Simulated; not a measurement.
EuS: the effect of functional

Crystal: EuS.

```
Eu S
1.0
     0.00000    2.91770    2.91770
     2.91770    0.00000    2.91770
     2.91770    2.91770    0.00000
Eu S
1 1
Direct
  0.00000 0.00000 0.00000
  0.50000 0.50000 0.50000
```

The cell isn't the ideal one: volume scaled by 0.94.

Alike in all runs:

* Program: an electronic-structure code
* Task: single point
* Potentials or basis: all-electron LAPW, scalar-relativistic
* Cutoff: 215 eV (chosen from the basis error)
* Basis error allowed: 0.001 eV/atom
* k mesh: 8 × 8 × 8
* Occupations: fermi-dirac, width 0.05 eV
* Spin: collinear spin, ferromagnetic start
* Starting moments: [7.0, 0.0] μB

One run gave: pressure -2.8 GPa; moment 6.96 μB. Which functional did it use?
A. LDA
B. r2SCAN
C. PBEsol

C.

```csv
functional,pressure (GPa),moment (μB)
LDA,-5.0,6.94
PBEsol,-2.8,6.96
r2SCAN,1.2,6.99
```

Caveats: an open f shell can end in a state above the lowest; a cell with one magnetic atom can't hold antiferromagnetic order, which such compounds often take.

Runs at the PBE level aren't shown here.

Wall time of the runs with 2 atoms in the input: LDA single point, 9.5 s; PBEsol single point, 11 s; r2SCAN single point, 20 s. They ran on 2 threads of Intel Xeon Platinum 8488C (Sapphire Rapids). Each time covers all that its run computed. The hosts were shared, so the times are rough. The program was a development build.
